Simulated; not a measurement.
# GaN: single points about a listed cell

How do energy, forces, pressure and gap of GaN change under further strains and shifts, distortions that keep the symmetry, other functionals? Each case is one self-consistent run.

The COD entry's cell or inner coordinates are ideal or old and differ from later refinements, so a difference from it is no clean test against experiment.

Computed with an electronic-structure code (DFT PBE, scalar-relativistic, plane waves, PAW, unless a step's input says otherwise).

1 further run of the same task is left out (set aside as unsound or not needed).

## (1) The structure to begin with

Symmetry: P6_3mc, No. 186, hexagonal system. The conventional cell has a = 3.180 Å, b = 3.180 Å, c = 5.166 Å, α = 90.00°, β = 90.00°, γ = 120.00°. Ga (site symmetry 3m) has 4 N at 1.94 to 1.95 Å as nearest neighbours. N (site symmetry 3m) is surrounded by 4 Ga at 1.94 to 1.95 Å.

Structure file:

```
CELL_PARAMETERS angstrom
3.18000 0.00000 0.00000
-1.59000 2.75396 0.00000
0.00000 0.00000 5.16600
ATOMIC_POSITIONS crystal
Ga 0.33333 0.66667 0.00000
Ga 0.66667 0.33333 0.50000
N 0.33333 0.66667 0.37500
N 0.66667 0.33333 0.87500
```

The structure comes from the Crystallography Open Database.

## (2) Functional and cell changed: LDA

What differs from the listed cell: strain xx, yy, zz, yz, xz, xy = +2.0, +2.0, +2.0, +0.0, +0.0, +0.0 %.

Contents of input.yaml:

```yaml
crystal:
  lattice:
    - [3.2440448537, 0.0, 0.0]
    - [-1.6220224269, 2.8094252543, 0.0]
    - [0.0, 0.0, 5.27004324]
  atoms:
    - { symbol: Ga, position: [0.3333333333, 0.6666666667, 0.0] }
    - { symbol: Ga, position: [0.6666666667, 0.3333333333, 0.5] }
    - { symbol: "N", position: [0.3333333333, 0.6666666667, 0.375] }
    - { symbol: "N", position: [0.6666666667, 0.3333333333, 0.875] }
basis:
  ecutwfc: 420
kpoints:
  mp_grid: { grid: [12, 12, 6] }
hamiltonian:
  xc: lda
scf:
  occupations: { method: gaussian, width: 0.02 }
output:
  forces: true
  stress: true
  eigenvalues: true
```

Log, cut to the lines that bear on the results:

```text
Warning: RAYON_NUM_THREADS=1 ignored (pool sized by the plan → 1); use --threads N
[...]
Pseudopotentials: kind: paw
Pseudopotential: Ga, paw, valence charge 13, recommended cutoff 420 eV (normal), Ga.paw
Pseudopotential: N, paw, valence charge 5, recommended cutoff 420 eV (normal), N.paw
Functional definition: SPW92
[...]
Crystal: 4 atoms, lattice volume = 48.031 Å³
Basis set: ecut = 420 eV, 941 PW (Γ)
Bands: 22, of which v1, the nominal top of the filled ones, is band 18 counted from 1 (17 counted from 0)
Symmetry: 12 space group operations
Space group: P63mc (ITA 186), of the structure as read, at distance tolerance 3.6e-5 Å
k-points: 76 of 864 (time reversal used)
[...]
SCF iter   1: F=—  HF=-8164.033818 eV  |F-HF|=—  |Δ(HF+E_count)|=         —  Δρ=1.38e-2  dr2=9.13e-2  ethr=1.77e-3  ⟨swp⟩=5.4  Hψ=6873  notcnv=0
[...]
SCF iter   7: F=-8164.007598 eV  HF=-8164.007598 eV  |F-HF|=3.60e-9  |Δ(HF+E_count)|=   6.49e-9  Δρ=8.63e-6  dr2=2.58e-8  ethr=2.78e-10  ⟨swp⟩=4.0  Hψ=6083  notcnv=0
[...]
SCF converged after 7 iterations
Free energy (F): -8164.007598 eV
[...]
E sigma→0 (E₀):  -8164.007598 eV
Fermi energy:    9.375365 eV
[...]
--- Forces (eV/Å), atoms counted from 1 ---
  atom   1  Ga     0.00000000     0.00000000    -0.11062802
  atom   2  Ga     0.00000000    -0.00000000    -0.11062802
  atom   3  N      0.00000000     0.00000000     0.11062802
  atom   4  N     -0.00000000    -0.00000000     0.11062802
[...]
--- Stress (GPa, compression-positive) ---
      -14.543397       0.000000       0.000000
        0.000000     -14.543397       0.000000
        0.000000       0.000000     -12.901705
  P = ⅓ Tr σ = -13.9962 GPa (-139.962 kbar)
--- Band table (eV; the first three rows and the last of 76) ---
  k-point 0: bands = ["-6.8497", "-6.1774", "-4.9654", "-4.9467", "-4.9467", "-4.8945", "-4.8945", "-4.7382", "-4.7382", "-4.6515", "-4.6515", "-3.2326", "1.7468", "7.5900", "7.5900", "8.5315", "8.5912", "8.5912", "10.1593", "12.4010", "17.3491", "17.9909"]
[...]
```

Wall time 7 s (1 thread of an Arm CPU, shared host); peak memory 0.35 GiB.

## (3) Functional and cell changed: LDA

What differs from the listed cell: strain xx, yy, zz, yz, xz, xy = +4.4, +4.4, +4.4, +0.0, +0.0, +0.0 %.

Edit input.yaml of step 2 so:

```diff
@@ -2,5 +2,5 @@
   lattice:
-    - [3.2440448537, 0.0, 0.0]
-    - [-1.6220224269, 2.8094252543, 0.0]
-    - [0.0, 0.0, 5.27004324]
+    - [3.3186158457, 0.0, 0.0]
+    - [-1.6593079229, 2.8740056278, 0.0]
+    - [0.0, 0.0, 5.39118594]
   atoms:
@@ -22 +22,2 @@
   eigenvalues: true
+  populations: true
```

Log, cut to the lines that bear on the results:

```text
Warning: RAYON_NUM_THREADS=1 ignored (pool sized by the plan → 1); use --threads N
[...]
Pseudopotentials: kind: paw
Pseudopotential: Ga, paw, valence charge 13, recommended cutoff 420 eV (normal), Ga.paw
Pseudopotential: N, paw, valence charge 5, recommended cutoff 420 eV (normal), N.paw
Functional definition: SPW92
[...]
Crystal: 4 atoms, lattice volume = 51.420 Å³
Basis set: ecut = 420 eV, 1003 PW (Γ)
Bands: 22, of which v1, the nominal top of the filled ones, is band 18 counted from 1 (17 counted from 0)
Symmetry: 12 space group operations
Space group: P63mc (ITA 186), of the structure as read, at distance tolerance 3.7e-5 Å
k-points: 76 of 864 (time reversal used)
[...]
SCF iter   1: F=—  HF=-8163.651223 eV  |F-HF|=—  |Δ(HF+E_count)|=         —  Δρ=1.42e-2  dr2=1.06e-1  ethr=1.77e-3  ⟨swp⟩=5.4  Hψ=6830  notcnv=0
[...]
SCF iter   7: F=-8163.621879 eV  HF=-8163.621879 eV  |F-HF|=8.95e-10  |Δ(HF+E_count)|=   3.05e-8  Δρ=3.22e-6  dr2=5.34e-9  ethr=2.78e-10  ⟨swp⟩=3.9  Hψ=5121  notcnv=0
[...]
SCF converged after 7 iterations
Free energy (F): -8163.621879 eV
[...]
E sigma→0 (E₀):  -8163.621879 eV
Fermi energy:    8.198541 eV
[...]
--- Forces (eV/Å), atoms counted from 1 ---
  atom   1  Ga     0.00000000     0.00000000    -0.09420037
  atom   2  Ga     0.00000000    -0.00000000    -0.09420037
  atom   3  N      0.00000000     0.00000000     0.09419924
  atom   4  N      0.00000000     0.00000000     0.09419924
[...]
--- Stress (GPa, compression-positive) ---
      -22.301931      -0.000000      -0.000000
       -0.000000     -22.301931      -0.000000
       -0.000000      -0.000000     -21.116470
  P = ⅓ Tr σ = -21.9068 GPa (-219.068 kbar)
--- Band table (eV; the first three rows and the last of 76) ---
[... band rows left out ...]
[...]
--- Löwdin populations: 4 sites ---
  site symbol       q [e]
     0     Ga     12.3015
     1     Ga     12.3015
     2      N      5.6635
     3      N      5.6635
  spilling = 0.001945 (of n_electrons = 36.000000)
```

It took 9.1 s on 1 thread of an Arm CPU, shared host; peak memory 0.35 GiB.

By site:

```tsv
atom	Löwdin electrons
Ga1	12.30
Ga2	12.30
N3	5.66
N4	5.66
```

## (4) A distortion that keeps the symmetry

What differs from the listed cell: strain xx, yy, zz, yz, xz, xy = +1.9, +1.9, -4.1, +0.0, +0.0, +0.0 %; atoms moved by 0.06 Å root mean square, at most 0.06 Å.

Contents of input.yaml:

```yaml
crystal:
  lattice:
    - [3.240674054, 0.0, 0.0]
    - [-1.620337027, 2.8065060561, 0.0]
    - [0.0, 0.0, 4.95460728]
  atoms:
    - { symbol: Ga, position: [0.3333333333, 0.6666666667, -0.0116144019] }
    - { symbol: Ga, position: [0.6666666667, 0.3333333333, 0.4883855981] }
    - { symbol: "N", position: [0.3333333333, 0.6666666667, 0.3866144019] }
    - { symbol: "N", position: [0.6666666667, 0.3333333333, 0.8866144019] }
basis:
  ecutwfc: 420
kpoints:
  mp_grid: { grid: [12, 12, 6] }
hamiltonian:
  xc: pbe
scf:
  occupations: { method: gaussian, width: 0.02 }
output:
  forces: true
  stress: true
  eigenvalues: true
```

Log, cut to the lines that bear on the results:

```text
Warning: RAYON_NUM_THREADS=1 ignored (pool sized by the plan → 1); use --threads N
[...]
Pseudopotentials: kind: paw
Pseudopotential: Ga, paw, valence charge 13, recommended cutoff 420 eV (normal), Ga.paw
Pseudopotential: N, paw, valence charge 5, recommended cutoff 420 eV (normal), N.paw
Functional definition: PBE
[...]
Crystal: 4 atoms, lattice volume = 45.062 Å³
Basis set: ecut = 420 eV, 905 PW (Γ), exchange–correlation on 48×48×72 points (8 copies of the dense FFT grid, shifted against one another)
Bands: 22, of which v1, the nominal top of the filled ones, is band 18 counted from 1 (17 counted from 0)
Symmetry: 12 space group operations
Space group: P63mc (ITA 186), of the structure as read, at distance tolerance 3.6e-5 Å
k-points: 76 of 864 (time reversal used)
[...]
SCF iter   1: F=—  HF=-8335.665502 eV  |F-HF|=—  |Δ(HF+E_count)|=         —  Δρ=1.16e-3  dr2=1.82e-4  ethr=1.77e-3  ⟨swp⟩=5.5  Hψ=6995  notcnv=0
[...]
SCF iter   6: F=-8335.666177 eV  HF=-8335.666177 eV  |F-HF|=5.76e-8  |Δ(HF+E_count)|=   3.14e-7  Δρ=1.14e-5  dr2=5.49e-8  ethr=2.78e-10  ⟨swp⟩=3.0  Hψ=7313  notcnv=0
[...]
SCF converged after 6 iterations
Free energy (F): -8335.666177 eV
[...]
E sigma→0 (E₀):  -8335.666177 eV
Fermi energy:    11.057257 eV
[...]
--- Forces (eV/Å), atoms counted from 1 ---
  atom   1  Ga     0.00000000    -0.00000000     0.46757719
  atom   2  Ga     0.00000000     0.00000000     0.46757719
  atom   3  N     -0.00000000    -0.00000000    -0.46757561
  atom   4  N      0.00000000     0.00000000    -0.46757561
[...]
--- Stress (GPa, compression-positive) ---
        4.031406       0.000000       0.000000
        0.000000       4.031406       0.000000
        0.000000       0.000000      14.642166
  P = ⅓ Tr σ = 7.5683 GPa (75.683 kbar)
--- Band table (eV; the first three rows and the last of 76) ---
[... band rows left out ...]
[...]
```

Wall time 7 s (1 thread of an Arm CPU, shared host); peak memory 0.35 GiB.

## (5) A change within a subgroup

The change: strain xx, yy, zz, yz, xz, xy = -3.7, +3.2, -2.8, +3.1, -1.8, -6.0 %; atoms moved by 0.03 Å root mean square, at most 0.03 Å.

Contents of input.yaml:

```yaml
crystal:
  lattice:
    - [3.062625873, -0.1907999796, -0.0566993939]
    - [-1.6965505659, 2.9385061809, 0.1133919969]
    - [-0.09210978, 0.15952608, 5.02295346]
  atoms:
    - { symbol: Ga, position: [0.3233755872, 0.6610054845, -0.0025058174] }
    - { symbol: Ga, position: [0.6766244128, 0.3376298973, 0.4974941826] }
    - { symbol: "N", position: [0.3429637253, 0.6721641718, 0.3775058174] }
    - { symbol: "N", position: [0.6570362747, 0.3292004465, 0.8775058174] }
basis:
  ecutwfc: 420
kpoints:
  mp_grid: { grid: [12, 12, 6] }
hamiltonian:
  xc: pbe
scf:
  occupations: { method: gaussian, width: 0.02 }
output:
  forces: true
  stress: true
  eigenvalues: true
```

Log, cut to the lines that bear on the results:

```text
Warning: crystal.lattice misses the space group found at crystal.symmetry.tolerance 1.0e-5 in a digit that the deck types, which is why this is a warning: making the lattice exact moves one of its numbers by a whole unit of that number's last typed decimal, or more. The operation that it [...]
Warning: RAYON_NUM_THREADS=1 ignored (pool sized by the plan → 1); use --threads N
[...]
Pseudopotentials: kind: paw
Pseudopotential: Ga, paw, valence charge 13, recommended cutoff 420 eV (normal), Ga.paw
Pseudopotential: N, paw, valence charge 5, recommended cutoff 420 eV (normal), N.paw
Functional definition: PBE
[...]
Crystal: 4 atoms, lattice volume = 43.525 Å³
Basis set: ecut = 420 eV, 849 PW (Γ), exchange–correlation on 48×48×72 points (8 copies of the dense FFT grid, shifted against one another)
Bands: 22, of which v1, the nominal top of the filled ones, is band 18 counted from 1 (17 counted from 0)
Symmetry: 2 space group operations
Space group: Cc (ITA 9), of the structure as read, at distance tolerance 3.5e-5 Å
k-points: 242 of 864 (time reversal used)
[...]
SCF iter   1: F=—  HF=-8335.136820 eV  |F-HF|=—  |Δ(HF+E_count)|=         —  Δρ=1.65e-3  dr2=5.11e-4  ethr=1.77e-3  ⟨swp⟩=5.6  Hψ=23105  notcnv=0
[...]
SCF iter   6: F=-8335.137364 eV  HF=-8335.137364 eV  |F-HF|=5.96e-8  |Δ(HF+E_count)|=   5.60e-7  Δρ=1.28e-5  dr2=6.77e-8  ethr=2.78e-10  ⟨swp⟩=3.0  Hψ=24029  notcnv=0
[...]
SCF converged after 6 iterations
Free energy (F): -8335.137364 eV
[...]
E sigma→0 (E₀):  -8335.137364 eV
Fermi energy:    11.561732 eV
[...]
--- Forces (eV/Å), atoms counted from 1 ---
  atom   1  Ga     1.70584076     0.76829761     0.19040088
  atom   2  Ga    -1.51828579    -1.09315237     0.19040104
  atom   3  N      1.56523908     1.12026913    -0.19039614
  atom   4  N     -1.75280121    -0.79540196    -0.19039597
[...]
--- Stress (GPa, compression-positive) ---
       28.659273      20.428105       3.941536
       20.428105       5.070919      -6.826944
        3.941535      -6.826943      22.347612
  P = ⅓ Tr σ = 18.6926 GPa (186.926 kbar)
--- Band table (eV; the first three rows and the last of 242) ---
[... band rows left out ...]
[...]
```

Run time: 22 s. Hardware: 1 thread of an Arm CPU, shared host; peak memory 0.48 GiB.

## (6) Another functional, on a distorted cell: r2SCAN

Against the listed cell: strain xx, yy, zz, yz, xz, xy = -0.5, -0.5, +2.5, +0.0, +0.0, +0.0 %; atoms moved by 0.06 Å root mean square, at most 0.06 Å.

Contents of input.yaml:

```yaml
crystal:
  lattice:
    - [3.1626686623, 0.0, 0.0]
    - [-1.5813343312, 2.7389514053, 0.0]
    - [0.0, 0.0, 5.2928253]
  atoms:
    - { symbol: Ga, position: [0.3333333333, 0.6666666667, -0.0116144019] }
    - { symbol: Ga, position: [0.6666666667, 0.3333333333, 0.4883855981] }
    - { symbol: "N", position: [0.3333333333, 0.6666666667, 0.3866144019] }
    - { symbol: "N", position: [0.6666666667, 0.3333333333, 0.8866144019] }
basis:
  ecutwfc: 500
kpoints:
  mp_grid: { grid: [12, 12, 6] }
hamiltonian:
  xc: r2scan
scf:
  occupations: { method: gaussian, width: 0.02 }
output:
  forces: true
  stress: true
  eigenvalues: true
```

Log, cut to the lines that bear on the results:

```text
Warning: RAYON_NUM_THREADS=1 ignored (pool sized by the plan → 1); use --threads N
[...]
Pseudopotentials: kind: paw
Pseudopotential: Ga, paw, valence charge 13, recommended cutoff 500 eV (meta_gga), Ga.paw
Pseudopotential: N, paw, valence charge 5, recommended cutoff 500 eV (meta_gga), N.paw
Functional definition: r2SCAN
[...]
Crystal: 4 atoms, lattice volume = 45.849 Å³
Basis set: ecut = 500 eV, 1135 PW (Γ), exchange–correlation on 96×96×160 points (64 copies of the dense FFT grid, shifted against one another)
Bands: 22, of which v1, the nominal top of the filled ones, is band 18 counted from 1 (17 counted from 0)
Symmetry: 12 space group operations
Space group: P63mc (ITA 186), of the structure as read, at distance tolerance 3.6e-5 Å
k-points: 76 of 864 (time reversal used)
[...]
SCF iter   1: F=—  HF=-8352.527786 eV  |F-HF|=—  |Δ(HF+E_count)|=         —  Δρ=1.27e-2  dr2=2.86e-2  dr2_τ=1.95e-1  ethr=1.77e-3  ⟨swp⟩=5.7  Hψ=7069  notcnv=0
[...]
SCF iter   8: F=-8352.588001 eV  HF=-8352.588001 eV  |F-HF|=8.30e-9  |Δ(HF+E_count)|=   2.08e-8  Δρ=5.88e-6  dr2=1.58e-8  dr2_τ=1.96e-10  ethr=2.78e-10  ⟨swp⟩=4.0  Hψ=5172  notcnv=0
[...]
SCF converged after 8 iterations
Free energy (F): -8352.588001 eV
[...]
E sigma→0 (E₀):  -8352.588001 eV
Fermi energy:    10.554384 eV
[...]
--- Forces (eV/Å), atoms counted from 1 ---
  atom   1  Ga    -0.00000000    -0.00000000     1.06032812
  atom   2  Ga     0.00000000     0.00000000     1.06032812
  atom   3  N      0.00000000    -0.00000000    -1.06031123
  atom   4  N      0.00000000     0.00000000    -1.06031123
[...]
--- Stress (GPa, compression-positive) ---
        6.578145      -0.000000       0.000000
       -0.000000       6.578145       0.000000
        0.000000       0.000000     -10.106089
  P = ⅓ Tr σ = 1.0167 GPa (10.167 kbar)
--- Band table (eV; the first three rows and the last of 76) ---
[... band rows left out ...]
[...]
```

Wall time 18 s (1 thread of an Arm CPU, shared host); peak memory 0.47 GiB.

## (7) A change within the space group

What differs from the listed cell: strain xx, yy, zz, yz, xz, xy = +3.8, +3.8, -2.2, +0.0, +0.0, +0.0 %; atoms moved by 0.15 Å root mean square, at most 0.15 Å.

Contents of input.yaml:

```yaml
crystal:
  lattice:
    - [3.3014438475, 0.0, 0.0]
    - [-1.6507219238, 2.8591342411, 0.0]
    - [0.0, 0.0, 5.05332954]
  atoms:
    - { symbol: Ga, position: [0.3333333333, 0.6666666667, -0.0290360046] }
    - { symbol: Ga, position: [0.6666666667, 0.3333333333, 0.4709639954] }
    - { symbol: "N", position: [0.3333333333, 0.6666666667, 0.4040360046] }
    - { symbol: "N", position: [0.6666666667, 0.3333333333, 0.9040360046] }
basis:
  ecutwfc: 420
kpoints:
  mp_grid: { grid: [12, 12, 6] }
hamiltonian:
  xc: pbe
scf:
  occupations: { method: gaussian, width: 0.02 }
output:
  forces: true
  stress: true
  eigenvalues: true
```

Log, cut to the lines that bear on the results:

```text
Warning: RAYON_NUM_THREADS=1 ignored (pool sized by the plan → 1); use --threads N
[...]
Pseudopotentials: kind: paw
Pseudopotential: Ga, paw, valence charge 13, recommended cutoff 420 eV (normal), Ga.paw
Pseudopotential: N, paw, valence charge 5, recommended cutoff 420 eV (normal), N.paw
Functional definition: PBE
[...]
Crystal: 4 atoms, lattice volume = 47.700 Å³
Basis set: ecut = 420 eV, 953 PW (Γ), exchange–correlation on 48×48×72 points (8 copies of the dense FFT grid, shifted against one another)
Bands: 22, of which v1, the nominal top of the filled ones, is band 18 counted from 1 (17 counted from 0)
Symmetry: 12 space group operations
Space group: P63mc (ITA 186), of the structure as read, at distance tolerance 3.6e-5 Å
k-points: 76 of 864 (time reversal used)
[...]
SCF iter   1: F=—  HF=-8335.374277 eV  |F-HF|=—  |Δ(HF+E_count)|=         —  Δρ=1.77e-3  dr2=8.23e-4  ethr=1.77e-3  ⟨swp⟩=5.6  Hψ=6882  notcnv=0
[...]
SCF iter   6: F=-8335.375298 eV  HF=-8335.375298 eV  |F-HF|=4.42e-8  |Δ(HF+E_count)|=   3.69e-9  Δρ=1.40e-5  dr2=5.51e-8  ethr=2.78e-10  ⟨swp⟩=5.3  Hψ=7592  notcnv=0
[...]
SCF converged after 6 iterations
Free energy (F): -8335.375298 eV
[...]
E sigma→0 (E₀):  -8335.375298 eV
Fermi energy:    10.137015 eV
[...]
--- Forces (eV/Å), atoms counted from 1 ---
  atom   1  Ga    -0.00000000    -0.00000000     1.14090946
  atom   2  Ga     0.00000000     0.00000000     1.14090946
  atom   3  N     -0.00000000    -0.00000000    -1.14096671
  atom   4  N     -0.00000000     0.00000000    -1.14096671
[...]
--- Stress (GPa, compression-positive) ---
       -2.522406      -0.000000       0.000000
       -0.000000      -2.522406       0.000000
        0.000000       0.000000      -1.367656
  P = ⅓ Tr σ = -2.1375 GPa (-21.375 kbar)
--- Band table (eV; the first three rows and the last of 76) ---
[... band rows left out ...]
[...]
```

Wall time 7 s (1 thread of an Arm CPU, shared host); peak memory 0.36 GiB.

## (8) Functional and cell changed: PBEsol

Against the listed cell: strain xx, yy, zz, yz, xz, xy = -2.0, -2.0, -2.0, +0.0, +0.0, +0.0 %.

Contents of input.yaml:

```yaml
crystal:
  lattice:
    - [3.1152230674, 0.0, 0.0]
    - [-1.5576115337, 2.6978623148, 0.0]
    - [0.0, 0.0, 5.06076858]
  atoms:
    - { symbol: Ga, position: [0.3333333333, 0.6666666667, 0.0] }
    - { symbol: Ga, position: [0.6666666667, 0.3333333333, 0.5] }
    - { symbol: "N", position: [0.3333333333, 0.6666666667, 0.375] }
    - { symbol: "N", position: [0.6666666667, 0.3333333333, 0.875] }
basis:
  ecutwfc: 420
kpoints:
  mp_grid: { grid: [12, 12, 6] }
hamiltonian:
  xc: pbesol
scf:
  occupations: { method: gaussian, width: 0.02 }
output:
  forces: true
  stress: true
  eigenvalues: true
```

Log, cut to the lines that bear on the results:

```text
Warning: RAYON_NUM_THREADS=1 ignored (pool sized by the plan → 1); use --threads N
[...]
Pseudopotentials: kind: paw
Pseudopotential: Ga, paw, valence charge 13, recommended cutoff 420 eV (normal), Ga.paw
Pseudopotential: N, paw, valence charge 5, recommended cutoff 420 eV (normal), N.paw
Functional definition: PBEsol
[...]
Crystal: 4 atoms, lattice volume = 42.533 Å³
Basis set: ecut = 420 eV, 833 PW (Γ), exchange–correlation on 48×48×72 points (8 copies of the dense FFT grid, shifted against one another)
Bands: 22, of which v1, the nominal top of the filled ones, is band 18 counted from 1 (17 counted from 0)
Symmetry: 12 space group operations
Space group: P63mc (ITA 186), of the structure as read, at distance tolerance 3.5e-5 Å
k-points: 76 of 864 (time reversal used)
[...]
SCF iter   1: F=—  HF=-8245.584086 eV  |F-HF|=—  |Δ(HF+E_count)|=         —  Δρ=1.27e-2  dr2=6.40e-2  ethr=1.77e-3  ⟨swp⟩=5.5  Hψ=7123  notcnv=0
[...]
SCF iter   7: F=-8245.565181 eV  HF=-8245.565181 eV  |F-HF|=9.86e-9  |Δ(HF+E_count)|=   4.02e-8  Δρ=4.48e-6  dr2=6.05e-9  ethr=2.78e-10  ⟨swp⟩=4.0  Hψ=5486  notcnv=0
[...]
SCF converged after 7 iterations
Free energy (F): -8245.565181 eV
[...]
E sigma→0 (E₀):  -8245.565181 eV
Fermi energy:    11.850660 eV
[...]
--- Forces (eV/Å), atoms counted from 1 ---
  atom   1  Ga     0.00000000     0.00000000    -0.15059133
  atom   2  Ga     0.00000000    -0.00000000    -0.15059133
  atom   3  N      0.00000000     0.00000000     0.15059128
  atom   4  N      0.00000000    -0.00000000     0.15059128
[...]
--- Stress (GPa, compression-positive) ---
       13.757205      -0.000000       0.000000
        0.000000      13.757205       0.000000
        0.000000       0.000000      16.481929
  P = ⅓ Tr σ = 14.6654 GPa (146.654 kbar)
--- Band table (eV; the first three rows and the last of 76) ---
[... band rows left out ...]
[...]
```

Run time: 6.6 s. Hardware: 1 thread of an Arm CPU, shared host; peak memory 0.35 GiB.

## (9) Summary of results

| step | case | energy (meV/atom) | pressure (GPa) | largest force (eV/Å) | gap on the mesh (eV) |
| --- | --- | --- | --- | --- | --- |
|  | listed cell, run earlier | 0 | 7.3 | 0.14 | 1.96 |
| 2 | functional and cell changed: LDA | n/a | -14.0 | 0.11 | 1.57 |
| 3 | functional and cell changed: LDA | n/a | -21.9 | 0.09 | 1.11 |
| 4 | a distortion that keeps the symmetry | +32.6 | 7.6 | 0.47 | 1.78 |
| 5 | a change within a subgroup | +164.8 | 18.7 | 1.93 | 1.90 |
| 6 | another functional, on a distorted cell: r2SCAN | n/a | 1.0 | 1.06 | 2.20 |
| 7 | a change within the space group | +105.3 | -2.1 | 1.14 | 1.19 |
| 8 | functional and cell changed: PBEsol | n/a | 14.7 | 0.15 | 2.32 |

Energies are counted from the listed cell, with the smearing taken to zero. Other atoms or functionals have another zero of energy (n/a). 

What this shows: The listed cell carries 7.3 GPa and forces up to 0.14 eV/Å at this level, so it is not this functional's equilibrium. No comparable point lies below the listed cell. The costliest is step 5, at 165 meV/atom. Among the distorted cells of the listed formula and level the largest force, 1.93 eV/Å, comes in step 5, shared by 2 atoms. Among the distorted cells of the listed formula and level the gap runs from 1.19 eV to 1.90 eV.

The gaps are Kohn-Sham values of a semilocal functional, not quasiparticle or optical gaps. Such gaps usually fall short of the measured ones.
